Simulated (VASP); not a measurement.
# GaP (F-43m) in VASP: further runs

The runs below take GaP through single point, with PBE.

Program: VASP 6.6.1. These are calculated values, not measurements. Logs are shortened: lines on timing, memory, paths and dates and some standing lists are left out, and cuts for length are marked.

### Step 1. The crystal as given

The structure is cubic, space group F-43m (No. 216). Conventional cell: a = 5.451 Å, b = 5.451 Å, c = 5.451 Å, α = 90.00°, β = 90.00°, γ = 90.00°. Ga (site symmetry -43m) is surrounded by 4 P at 2.36 Å. P (site symmetry -43m) has 4 Ga at 2.36 Å as nearest neighbours.

### Step 2. Single point, PBE

Input file INCAR:

```
  PREC = Accurate
  ENCUT = 500
  EDIFF = 1E-7
  ISMEAR = 0
  SIGMA = 0.05
  LREAL = F
  LASPH = T
  NELM = 100
  ALGO = Normal
  ISIF = 2
  LWAVE = F
  LCHARG = F
  GGA = PE
  ADDGRID = F
```

Input file KPOINTS:

```
regular mesh
0
Gamma
  9 9 9
```

Input file POSCAR:

```
GaP
1.0
    0.0000000000      2.7252500000      2.7252500000
    2.7252500000      0.0000000000      2.7252500000
    2.7252500000      2.7252500000      0.0000000000
Ga P
1 1
Direct
    0.0000000000      0.0000000000      0.0000000000
    0.7500000000      0.7500000000      0.7500000000
```

Potentials or basis: VASP PAW PBE potentials, release 64 (Ga_h, P_h).

Command:

```
$ cat potpaw_PBE.64/Ga_h/POTCAR potpaw_PBE.64/P_h/POTCAR > POTCAR
$ mpirun -np 1 vasp_std > vasp.out
```

OUTCAR:

```text
PREC = Accurate
   ENCUT = 500
   EDIFF = 1E-7
   ISMEAR = 0
   LREAL = F
   LASPH = T
   NELM = 100
   ISIF = 2
   GGA = PE

 Found     35 irreducible k-points:

 Following reciprocal coordinates:
            Coordinates               Weight
  0.000000  0.000000  0.000000      1.000000
  0.111111  0.000000  0.000000      8.000000
  0.222222  0.000000  0.000000      8.000000
  0.333333  0.000000  0.000000      8.000000
  0.444444  0.000000  0.000000      8.000000
  0.111111  0.111111  0.000000      6.000000
   k-points           NKPTS =     35   k-points in BZ     NKDIM =     35   number of bands    NBANDS=     13
   number of dos      NEDOS =    301   number of ions     NIONS =      2
   total plane-waves  NPLWV =  21952
   dimension x,y,z NGX =    28 NGY =   28 NGZ =   28
   dimension x,y,z NGXF=    56 NGYF=   56 NGZF=   56
   ions per type =               1   1
   NGX,Y,Z   is equivalent  to a cutoff of  12.08, 12.08, 12.08 a.u.
   NGXF,Y,Z  is equivalent  to a cutoff of  24.16, 24.16, 24.16 a.u.
 SYSTEM =  unknown system
   PREC   = accura    normal or accurate (medium, high low for compatibility)
   ISTART =      0    job   : 0-new  1-cont  2-samecut
   ICHARG =      2    charge: 1-file 2-atom 10-const
   ISPIN  =      1    spin polarized calculation?
   LNONCOLLINEAR =      F non collinear calculations
   LSORBIT =      F    spin-orbit coupling
   LASPH  =      T    aspherical Exc in radial PAW
   ENCUT  =  500.0 eV  36.75 Ry    6.06 a.u.   7.03  7.03  7.03*2*pi/ulx,y,z
   NELM   =    100;   NELMIN=  2; NELMDL= -5     # of ELM steps
   EDIFF  = 0.1E-06   stopping-criterion for ELM
   LREAL  =      F    real-space projection
   EDIFFG = 0.1E-05   stopping-criterion for IOM
   NSW    =      0    number of steps for IOM
   IBRION =     -1    ionic relax: 0-MD 1-quasi-New 2-CG
   NFREE  =      0    steps in history (QN), initial steepest desc. (CG)
   ISIF   =      2    stress and relaxation
   ISYM   =      2    0-nonsym 1-usesym 2-fastsym
   POTIM  = 0.5000    time-step for ionic-motion
   TEBEG  =    0.0;   TEEND  =   0.0 temperature during run
   PSTRESS=    0.0 pullay stress
   NELECT =      18.0000    total number of electrons
   NUPDOWN=      -1.0000    fix difference up-down
   EMIN   =  10.00;   EMAX   =-10.00  energy-range for DOS
   EFERMI =   0.00;   METHOD = LEGACY
   ISMEAR =     0;   SIGMA  =   0.05  broadening in eV -4-tet -1-fermi 0-gaus
   EFERMI_NEDOS =   21; number of points for ismear=-14 and -15
   IALGO  =     38    algorithm
   IMIX   =      4    mixing-type and parameters
     AMIX     =   0.40;   BMIX     =  1.00
     AMIX_MAG =   1.60;   BMIX_MAG =  1.00
  volume/ion in A,a.u.               =      20.24       136.59
  Fermi-wavevector in a.u.,A,eV,Ry     =   1.249538  2.361284 21.243377  1.561344
  Thomas-Fermi vector in A             =   2.383574
   LORBIT       =      0    0 simple, 1 ext, 2 COOP (PROOUT), +10 PAW based schemes
   GGA     = PE    functional components
   LHFCALC =     F    Hartree Fock is set to
   AEXX    =    0.0000 exact exchange contribution
   IVDW    =     0    specifies the selected vdW correction
   LEPSILON=     F    determine dielectric tensor
   LRPA    =     F    only Hartree local field effects (RPA)
 non-spin polarized calculation
 Gauss-broadening in eV      SIGMA  =   0.05
  energy-cutoff  :      500.00
  volume of cell :       40.48
 maximum number of plane-waves:      1037
   NGX = 13   NGY = 13   NGZ = 13

 number of electron      17.9999986 magnetization

 Free energy of the ion-electron system (eV)
  ---------------------------------------------------
  ext. energy  EPLUGINS =         0.00000000
  ---------------------------------------------------
  free energy    TOTEN  =        -9.11642558 eV

  energy without entropy =       -9.11642558  energy(sigma->0) =       -9.11642558

 E-fermi :   5.8883     XC(G=0):  -9.8253

 val. band max:        5.6074929286   @ k =   0.0000   0.0000   0.0000
 cond. band min:       7.2064723552   @ k =   0.4444   0.4444   0.0000
 fundamental gap:      1.5989794266
 Fermi energy:         5.8882582936

 k-point     1 :       0.0000    0.0000    0.0000
  band No.  band energies     occupation
      1      -8.8966      2.00000
      2      -8.8966      2.00000
      3      -8.8966      2.00000
      4      -8.7971      2.00000
      5      -8.7971      2.00000
      6      -6.8899      2.00000
      7       5.6075      2.00000
      8       5.6075      2.00000
      9       5.6075      2.00000
     10       7.4328      0.00000
     11       9.4944      0.00000
     12       9.4944      0.00000
     13       9.4944      0.00000

 k-point     2 :       0.1111    0.0000    0.0000
  band No.  band energies     occupation
      1      -8.9083      2.00000
      2      -8.8931      2.00000
      3      -8.8931      2.00000
      4      -8.7973      2.00000
      5      -8.7973      2.00000
      6      -6.7292      2.00000
      7       4.2273      2.00000
      8       5.4204      2.00000
      9       5.4204      2.00000
     10       8.0358      0.00000
     11       9.7797      0.00000
     12       9.7797      0.00000
     13       9.9239      0.00000

 k-point     3 :       0.2222    0.0000    0.0000
  band No.  band energies     occupation
      1      -8.9350      2.00000
      2      -8.8843      2.00000
      3      -8.8843      2.00000
      4      -8.7966      2.00000
      5      -8.7966      2.00000
      6      -6.2677      2.00000
      7       2.2160      2.00000
      8       5.0388      2.00000
      9       5.0388      2.00000
     10       7.8581      0.00000
     11      10.2721      0.00000
     12      10.2721      0.00000
     13      11.5039      0.00000

 k-point     4 :       0.3333    0.0000    0.0000
  band No.  band energies     occupation
      1      -8.9623      2.00000
      2      -8.8764      2.00000
      3      -8.8764      2.00000
      4      -8.7939      2.00000
      5      -8.7939      2.00000
      6      -5.5844      2.00000
      7       0.3983      2.00000
      8       4.6993      2.00000
      9       4.6993      2.00000
     10       7.5063      0.00000
     11      10.4210      0.00000
     12      10.4211      0.00000
     13      13.2055      0.00000

 k-point     5 :       0.4444    0.0000    0.0000
  band No.  band energies     occupation
      1      -8.9789      2.00000
      2      -8.8726      2.00000
      3      -8.8726      2.00000
      4      -8.7906      2.00000
      5      -8.7906      2.00000
      6      -4.9361      2.00000
      7      -0.8385      2.00000
      8       4.5115      2.00000
      9       4.5115      2.00000
     10       7.3057      0.00000
     11      10.3433      0.00000
     12      10.3433      0.00000
     13      13.8675      0.00000

 k-point     6 :       0.1111    0.1111    0.0000
  band No.  band energies     occupation
      1      -8.9157      2.00000
      2      -8.8896      2.00000
      3      -8.8896      2.00000
      4      -8.8005      2.00000
      5      -8.7947      2.00000
      6      -6.6758      2.00000
      7       4.2898      2.00000
      8       5.0723      2.00000
      9       5.0723      2.00000
     10       8.5268      0.00000
     11       9.0874      0.00000
     12      10.2631      0.00000
     13      10.2631      0.00000

 [... further k-points ...]
[... 5 lines left out ...]
  --------------------------------------------------------------------------------------
  -------------------------------------------------------------------------------------
  Total        0.5458237      0.5458237      0.5458237     -0.0000000      0.0000000     -0.0000000
  in kB       21.6029950     21.6029950     21.6029950     -0.0000000      0.0000000     -0.0000000
  external PRESSURE =      21.6029950 kB  Pullay stress =       0.0000000 kB

 VOLUME and BASIS-vectors are now :
 -----------------------------------------------------------------------------
  energy-cutoff  :      500.00
  volume of cell :       40.48
      direct lattice vectors                 reciprocal lattice vectors
     0.000000000  2.725250000  2.725250000    -0.183469406  0.183469406  0.183469406
     2.725250000  0.000000000  2.725250000     0.183469406 -0.183469406  0.183469406
     2.725250000  2.725250000  0.000000000     0.183469406  0.183469406 -0.183469406

 POSITION                                       TOTAL-FORCE (eV/Angst)
 -----------------------------------------------------------------------------------
      0.00000      0.00000      0.00000        -0.000000     -0.000000     -0.000000
      4.08788      4.08788      4.08788         0.000000      0.000000      0.000000
 -----------------------------------------------------------------------------------
    total drift:                                0.000006      0.000006      0.000006

  FREE ENERGIE OF THE ION-ELECTRON SYSTEM (eV)
  ---------------------------------------------------
  free  energy   TOTEN  =        -9.1164255781 eV

  energy  without entropy=       -9.1164255781  energy(sigma->0) =       -9.11642558
```

It took 11 s on 1 thread of Intel Xeon Platinum 8488C (Sapphire Rapids), shared host; peak memory 0.16 GiB.

These settings aren't checked as converged: the numbers below hold their error.

What came out:

```
Free energy            : -9.1164 eV
Pressure               : 2.2 GPa
Band gap on the k mesh : 1.60 eV, indirect (least direct gap 1.83 eV)
```

Caveat: the cutoff is under 1.25 times the usual one of these potentials, so pressure, stress and relaxed cells hold a basis-set (Pulay) error; an odd mesh through Γ misses points on the zone boundary, where band edges often lie.

### Step 3. Single point, PBE

INCAR is that of step 2.

KPOINTS is that of step 2.

Input file POSCAR:

```
GaP
1.0
    0.0000000000      2.7252500000      2.7252500000
    2.7252500000      0.0000000000      2.7252500000
    2.7252500000      2.7252500000      0.0000000000
Ga P
1 1
Direct
    0.0157400000      0.0045280000      0.0066030000
    0.7279940000      0.7735060000      0.7539700000
```

Potentials or basis: VASP PAW PBE potentials, release 64 (Ga_h, P_h).

Command:

```
$ cat potpaw_PBE.64/Ga_h/POTCAR potpaw_PBE.64/P_h/POTCAR > POTCAR
$ mpirun -np 1 vasp_std > vasp.out
```

OUTCAR:

```text
PREC = Accurate
   ENCUT = 500
   EDIFF = 1E-7
   ISMEAR = 0
   LREAL = F
   LASPH = T
   NELM = 100
   ISIF = 2
   GGA = PE

 Found    365 irreducible k-points:

 Following reciprocal coordinates:
            Coordinates               Weight
  0.000000  0.000000  0.000000      1.000000
  0.111111  0.000000  0.000000      2.000000
  0.000000  0.111111  0.000000      2.000000
  0.000000  0.000000  0.111111      2.000000
  0.111111  0.111111  0.111111      2.000000
  0.222222  0.000000  0.000000      2.000000
[... 163 lines left out ...]
      8       5.0334      2.00000
      9       5.2529      2.00000
     10       8.0786      0.00000
     11      10.2376      0.00000
     12      10.4634      0.00000
     13      11.4528      0.00000

 [... further k-points ...]
[... 5 lines left out ...]
  --------------------------------------------------------------------------------------
  -------------------------------------------------------------------------------------
  Total        0.7590428      0.6404254      0.7500416     -0.5274135      0.4916288     -0.9335760
  in kB       30.0419293     25.3472048     29.6856740    -20.8743418     19.4580283    -36.9497275
  external PRESSURE =      28.3582693 kB  Pullay stress =       0.0000000 kB

 VOLUME and BASIS-vectors are now :
 -----------------------------------------------------------------------------
  energy-cutoff  :      500.00
  volume of cell :       40.48
      direct lattice vectors                 reciprocal lattice vectors
     0.000000000  2.725250000  2.725250000    -0.183469406  0.183469406  0.183469406
     2.725250000  0.000000000  2.725250000     0.183469406 -0.183469406  0.183469406
     2.725250000  2.725250000  0.000000000     0.183469406  0.183469406 -0.183469406

 POSITION                                       TOTAL-FORCE (eV/Angst)
 -----------------------------------------------------------------------------------
      0.03033      0.06089      0.05524         0.636809     -1.179873     -0.680265
      4.16275      4.03872      4.09196        -0.636809      1.179873      0.680265
 -----------------------------------------------------------------------------------
    total drift:                                0.003452     -0.001989     -0.000815

  FREE ENERGIE OF THE ION-ELECTRON SYSTEM (eV)
  ---------------------------------------------------
  free  energy   TOTEN  =        -9.0242225251 eV

  energy  without entropy=       -9.0242225251  energy(sigma->0) =       -9.02422253
```

Run time: 91 s. Hardware: 1 thread of Intel Xeon Platinum 8488C (Sapphire Rapids), shared host; peak memory 0.3 GiB.

These settings aren't checked as converged: the numbers below hold their error.

What came out:

```
Free energy            : -9.0242 eV
Pressure               : 2.8 GPa
Largest force          : 1.503 eV/Å
Band gap on the k mesh : 1.14 eV, indirect (least direct gap 1.52 eV)
```

Caveat: the cutoff is under 1.25 times the usual one of these potentials, so pressure, stress and relaxed cells hold a basis-set (Pulay) error; an odd mesh through Γ misses points on the zone boundary, where band edges often lie.

### Step 4. Single point, PBE

INCAR: that of step 3 with these lines changed.

```diff
@@ -1,3 +1,3 @@
   PREC = Accurate
-  ENCUT = 500
+  ENCUT = 900
   EDIFF = 1E-7
```

Input file KPOINTS:

```
regular mesh
0
Gamma
  7 7 7
```

Input file POSCAR:

```
GaP
1.0
    0.0000000000      2.7252500000      2.7252500000
    2.7252500000      0.0000000000      2.7252500000
    2.7252500000      2.7252500000      0.0000000000
Ga P
1 1
Direct
    0.0000000000      0.0000000000      0.0000000000
    0.7500000000      0.7500000000      0.7500000000
```

Command:

```
$ cat potpaw_PBE.64/Ga_h/POTCAR potpaw_PBE.64/P_h/POTCAR > POTCAR
$ mpirun -np 1 vasp_std > vasp.out
```

Run time: 18 s. Hardware: 1 thread of Intel Xeon Platinum 8488C (Sapphire Rapids), shared host; peak memory 0.24 GiB.

These settings aren't checked as converged: the numbers below hold their error.

What came out:

```yaml
Free_energy: -9.1125 eV
Pressure: 2.5 GPa
Band_gap_on_the_k_mesh: 1.59 eV, indirect (least direct gap 1.83 eV)
```

Caveat: an odd mesh through Γ misses points on the zone boundary, where band edges often lie.

### Step 5. Single point, PBE

INCAR is that of step 4.

KPOINTS is that of step 4.

Input file POSCAR:

```
GaP
1.0
    0.0000000000      2.7252500000      2.7252500000
    2.7252500000      0.0000000000      2.7252500000
    2.7252500000      2.7252500000      0.0000000000
Ga P
1 1
Direct
    0.0157400000      0.0045280000      0.0066030000
    0.7279940000      0.7735060000      0.7539700000
```

Command:

```
$ cat potpaw_PBE.64/Ga_h/POTCAR potpaw_PBE.64/P_h/POTCAR > POTCAR
$ mpirun -np 1 vasp_std > vasp.out
```

It took 2 min on 1 thread of Intel Xeon Platinum 8488C (Sapphire Rapids), shared host; peak memory 0.39 GiB.

The run converged, but some of its settings lie outside the range that counts as converged, so its numbers aren't taken as properties of the crystal.

Results:

| Property | Result |
| --- | --- |
| Free energy | -9.0202 eV |
| Pressure | 3.1 GPa |
| Largest force | 1.503 eV/Å |
| Band gap on the k mesh | 1.15 eV, indirect (least direct gap 1.52 eV) |

Caveat: an odd mesh through Γ misses points on the zone boundary, where band edges often lie.

### Step 6. The reference run

An earlier run on the cell as given: functional PBE; potentials or basis VASP PAW PBE potentials, release 64 (Ga_d, P); cutoff 520 eV; k mesh 8 × 8 × 8; occupations fermi-dirac, width 0.05 eV; no spin polarisation.

* Pressure: 2.5 GPa
* Band gap on the k mesh: 1.64 eV, indirect (least direct gap 1.83 eV)
